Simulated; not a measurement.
input.yaml

```yaml
crystal:
  lattice:
    - [4.1848680144, 0.0, 0.0]
    - [-2.0924340072, 3.624202012, 0.0]
    - [0.0, 0.0, 5.510133623]
  atoms:
    - { symbol: Sn, position: [0.3333333333, 0.6666666667, 0.25] }
    - { symbol: Sn, position: [0.6666666667, 0.3333333333, 0.75] }
    - { symbol: Pt, position: [0.0, 0.0, 0.0] }
    - { symbol: Pt, position: [0.0, 0.0, 0.5] }
basis:
  ecutwfc: 500
kpoints:
  mp_grid: { grid: [12, 12, 8] }
  band_path:
    path:
      - [[0.0, 0.0, 0.0], [0.5, 0.0, 0.0], [0.33333333, 0.33333333, 0.0], [0.0, 0.0, 0.0], [0.0, 0.0, 0.5], [0.5, 0.0, 0.5], [0.33333333, 0.33333333, 0.5], [0.0, 0.0, 0.5]]
      - [[0.5, 0.0, 0.5], [0.5, 0.0, 0.0]]
      - [[0.33333333, 0.33333333, 0.5], [0.33333333, 0.33333333, 0.0]]
    npoints: 14
hamiltonian:
  xc: r2scan
scf:
  occupations: { method: gaussian, width: 0.1 }
output:
  forces: true
  stress: true
  eigenvalues: true
  populations: true
  dos: { projected: true, de: 0.02, nscf_kmesh: { grid: [18, 18, 12] } }
  bader: true
```

It can be run as
```bash
dft run input.yaml --threads 1 --pin off --backend cpu --events-out ev --progress --plain --runs-dir out  # memory cap (--max-ram) not shown
```

Level of theory: DFT r2SCAN, scalar-relativistic, plane waves, PAW.

Abridged output (iterations and final results):

```
SCF iter   1: F=—  HF=-37153.252722 eV  |F-HF|=—  |Δ(HF+E_count)|=         —  Δρ=1.05e-2  dr2=1.13e-1  dr2_τ=4.01e-2  ethr=1.77e-3  ⟨swp⟩=6.5  Hψ=14798  notcnv=0  defer=14
SCF iter   2: F=—  HF=-37153.270159 eV  |F-HF|=—  |Δ(HF+E_count)|=   1.74e-2  Δρ=8.22e-3  dr2=6.35e-2  dr2_τ=1.55e-2  ethr=1.76e-4  ⟨swp⟩=2.3  Hψ=6976  notcnv=0  defer=156
SCF iter   3: F=—  HF=-37153.256486 eV  |F-HF|=—  |Δ(HF+E_count)|=   1.37e-2  Δρ=9.60e-4  dr2=9.90e-4  dr2_τ=1.29e-4  ethr=9.92e-5  ⟨swp⟩=2.2  Hψ=5475  notcnv=0  defer=156
SCF iter   4: F=—  HF=-37153.256403 eV  |F-HF|=—  |Δ(HF+E_count)|=   8.29e-5  Δρ=1.28e-4  dr2=8.34e-6  dr2_τ=7.44e-7  ethr=1.55e-6  ⟨swp⟩=2.0  Hψ=4802  notcnv=0  defer=156
SCF iter   5: F=—  HF=-37153.256412 eV  |F-HF|=—  |Δ(HF+E_count)|=   8.57e-6  Δρ=4.12e-5  dr2=1.38e-6  dr2_τ=1.01e-7  ethr=1.30e-8  ⟨swp⟩=2.0  Hψ=6163  notcnv=0  defer=156
SCF iter   6: F=-37153.256412 eV  HF=-37153.256412 eV  |F-HF|=6.65e-8  |Δ(HF+E_count)|=   3.96e-7  Δρ=8.18e-6  dr2=2.70e-8  dr2_τ=2.34e-9  ethr=1.56e-10  ⟨swp⟩=8.4  Hψ=19664  notcnv=0
SCF 1 converged in 6 iterations: F = -37153.256412 eV  dr2 = 2.70e-8
SCF converged after 6 iterations
Free energy (F): -37153.256412 eV
Harris-Foulkes:  -37153.256412 eV  (|F-HF|=6.65e-8)
Internal energy: -37153.249205 eV  (E = F + TS)
E sigma→0 (E₀):  -37153.252808 eV
Entropy (-TS):   -0.007207 eV (-1.802 meV/atom)
Fermi energy:    15.251874 eV
--- Per-component energies (eV) ---
  E_band       = -643.610566
  E_kinetic    = 1651.413564
  E_local      = -5659.099137  (includes V_loc(G=0)·N_el)
  E_nonlocal   = 338.633285
  E_hartree    = 2594.024118
  E_xc         = -1249.102656
  E_vxc        = -885.021428  (∫ρ·V_xc dr)
  E_paw        = -27285.417098  (= ΣΔE_a)
  E_vpaw       = -1334.694330  (= ΣTr[D̂ρ^β])
  E_aug_tail   = 0.000301  (compensation charges beyond the density's cutoff)
  E_vtau       = 57.115427  (kinetic-family band-sum trace: ∫τ·v_τ [+ j·A + Jᵃ·Aᵃ] dr)
  E_ewald      = -7544.709232
  E_core_change = 1.007651  (= ΣΔE_core)
  E_smearing   = -0.007207  (= −TS)
--- Forces (eV/Å), atoms counted from 1 ---
  atom   1  Sn     0.00000000     0.00000000     0.00000000
  atom   2  Sn     0.00000000     0.00000000     0.00000000
  atom   3  Pt     0.00000000     0.00000000     0.00000000
  atom   4  Pt     0.00000000     0.00000000     0.00000000
--- Stress (GPa, compression-positive) ---
       -3.954969       0.000000       0.000000
        0.000000      -3.954969       0.000000
        0.000000       0.000000      -3.789928
  P = ⅓ Tr σ = -3.9000 GPa (-39.000 kbar)
--- Band table (eV; the first three rows and the last of 95) ---
  k-point 0: bands = ["-85.4052", "-85.3910", "-39.2620", "-39.0113", "-39.0113", "-38.9826", "-38.9826", "-38.9689", "-7.0609", "-7.0609", "-7.0122", "-7.0049", "-7.0049", "-6.9970", "-6.9905", "-6.9905", "-6.9751", "-6.9751", "3.8112", "8.8147", "9.1012", "9.6396", "9.8884", "9.8884", "11.0566", "11.0566", "11.9791", "11.9791", "13.2793", "13.2793", "16.4995", "17.0008", "17.0008", "19.3382", "20.2068", "20.5444", "20.5444", "20.9734", "22.2314"]
  k-point 1: bands = ["-85.4047", "-85.3915", "-39.2511", "-39.0102", "-39.0102", "-38.9837", "-38.9837", "-38.9802", "-7.0584", "-7.0584", "-7.0115", "-7.0062", "-7.0062", "-6.9975", "-6.9903", "-6.9903", "-6.9766", "-6.9766", "3.9043", "7.8799", "9.7540", "9.9563", "9.9563", "10.0348", "11.1082", "11.1082", "11.8942", "11.8942", "13.0980", "13.0980", "16.2251", "17.2469", "17.2469", "19.5782", "19.6004", "20.4875", "20.4875", "21.3506", "22.2514"]
  k-point 2: bands = ["-85.4031", "-85.3930", "-39.2197", "-39.0124", "-39.0071", "-39.0071", "-38.9868", "-38.9868", "-7.0515", "-7.0515", "-7.0105", "-7.0105", "-7.0096", "-6.9988", "-6.9897", "-6.9897", "-6.9802", "-6.9802", "4.1802", "6.8875", "10.0833", "10.1551", "10.1551", "10.9269", "11.2604", "11.2604", "11.6502", "11.6502", "12.6857", "12.6857", "15.7508", "17.8509", "17.8509", "18.5194", "20.2116", "20.2947", "20.2947", "21.7650", "22.3141"]
  k-point 94: bands = ["-85.3981", "-85.3981", "-39.1164", "-39.1164", "-38.9986", "-38.9986", "-38.9982", "-38.9982", "-7.0361", "-7.0361", "-7.0236", "-7.0236", "-6.9867", "-6.9867", "-6.9858", "-6.9858", "-6.9745", "-6.9745", "7.1416", "7.1416", "10.1041", "10.1041", "10.2073", "10.2073", "11.2070", "11.2070", "11.8601", "11.8601", "11.9685", "11.9685", "13.7601", "13.7601", "14.1555", "14.1555", "21.7090", "21.7090", "22.8482", "22.8482", "23.5210"]
--- Löwdin populations: 4 sites ---
  site symbol q [e]
     0     Sn     14.0110
     1     Sn     14.0110
     2     Pt     17.8388
     3     Pt     17.8388
  spilling = 0.004691 (of n_electrons = 64.000000)
--- Bader charges: 4 sites ---
  site symbol charge [e]  shift [e]
     0     Sn      0.8996     0.0010
     1     Sn      0.8996     0.0010
     2     Pt     -0.8996     0.0010
     3     Pt     -0.8996     0.0010
  estimated error of the sums over rays = 7.7e-4 e
```

Self-consistency was reached.

Spin–orbit coupling is left out, which can shift energies with elements as heavy as these.

Time and hardware: the r2SCAN single point behind this (4 atoms in its input) took 2.8 min on one thread (processor not recorded). The program was a development build.
